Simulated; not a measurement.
The system is ReSe2.

```xyz
12
Lattice="6.6065 0.0000 0.0000 -3.2505 5.8811 0.0000 -1.7332 -1.2021 6.3880" Properties=species:S:1:pos:R:3 pbc="T T T"
Re   -1.4743    3.4930    3.2304
Re    3.0970    1.1860    3.1576
Re    1.4531    3.4964    3.2342
Re    0.1697    1.1826    3.1537
Se   -3.2875    4.8131    1.8595
Se    4.9103   -0.1341    4.5284
Se   -3.3100    2.8169    4.9698
Se    4.9327    1.8621    1.4181
Se   -0.0416    2.8296    4.9647
Se    1.6643    1.8494    1.4232
Se    0.0158    4.8131    1.8595
Se    1.6070   -0.1341    4.5284
```

| Item | Value |
| --- | --- |
| Program | unnamed code |
| Task | relaxation of cell and atoms |
| Functional | RPBE |
| Dispersion | D4 |
| Potentials or basis | built-in PAW |
| Cutoff | 420 eV (not typed: the program's choice for these potentials) |
| k mesh | 5 × 5 × 4 |
| Occupations | fermi-dirac, width 0.05 eV |
| Spin | no spin polarisation |

At the start: volume 20.68 Å³/atom.

Problem. Where does the relaxation end?

Solution. It ends after 20 steps and the volume is 19.45 Å³/atom (-6.0 %); space group P-1 (No. 2, to 0.05 Å).

Step by step:
```tsv
step	energy change (eV)	largest force (eV/Å)	volume (Å³)
1	0.0000	3.0609	248.19
2	-1.1432	1.0140	240.97
3	-1.1670	0.9823	237.07
4	-1.2898	0.1730	236.58
5	-1.3004	0.0846	237.09
6	-1.3098	0.0470	236.74
7	-1.3151	0.0444	236.61
8	-1.3162	0.0099	236.45
9	-1.3168	0.0089	236.29
10	-1.3176	0.0206	236.00
11	-1.3204	0.0404	235.69
12	-1.3321	0.0614	235.35
13	-1.3430	0.0834	234.38
14	-1.3443	0.0707	233.88
15	-1.3455	0.0130	233.45
16	-1.3456	0.0038	233.40
17	-1.3454	0.0032	233.40
18	-1.3455	0.0138	233.43
19	-1.3456	0.0057	233.35
20	-1.3456	0.0058	233.35
```

Final structure:
```
Re Se
1.0
     6.59734   -0.06666    0.04102
    -3.30538    5.86315   -0.69760
    -1.67899   -1.91002    6.28051
Re Se
4 8
Direct
  0.25459 0.68697 0.51236
  0.74541 0.31303 0.48764
  0.69919 0.71150 0.50415
  0.30081 0.28850 0.49585
  0.99003 0.80936 0.29382
  0.00997 0.19064 0.70618
  0.05313 0.73071 0.77910
  0.94687 0.26929 0.22090
  0.56209 0.69512 0.81425
  0.43791 0.30488 0.18575
  0.46701 0.82975 0.26422
  0.53299 0.17025 0.73578
```

Caveat: the plane-wave basis is chosen anew once the cell has moved, so the energies of steps on either side of that aren't comparable; the PAW data sets come from PBE, with cores solved anew for the run's functional, which leaves a small shift of forces and pressure.

Time and hardware: the RPBE+D4 cell relaxation behind this (12 atoms in its input) took 13 min on 4 threads of Intel Xeon at 2.5 GHz (Skylake/Cascade Lake), with a peak memory of 1.5 GiB. Command: `dft run input.yaml --threads 4 --pin off --max-ram 11264MiB --backend cpu --events-out ev --progress --plain --runs-dir out`. The host was shared, and the program was a development build.
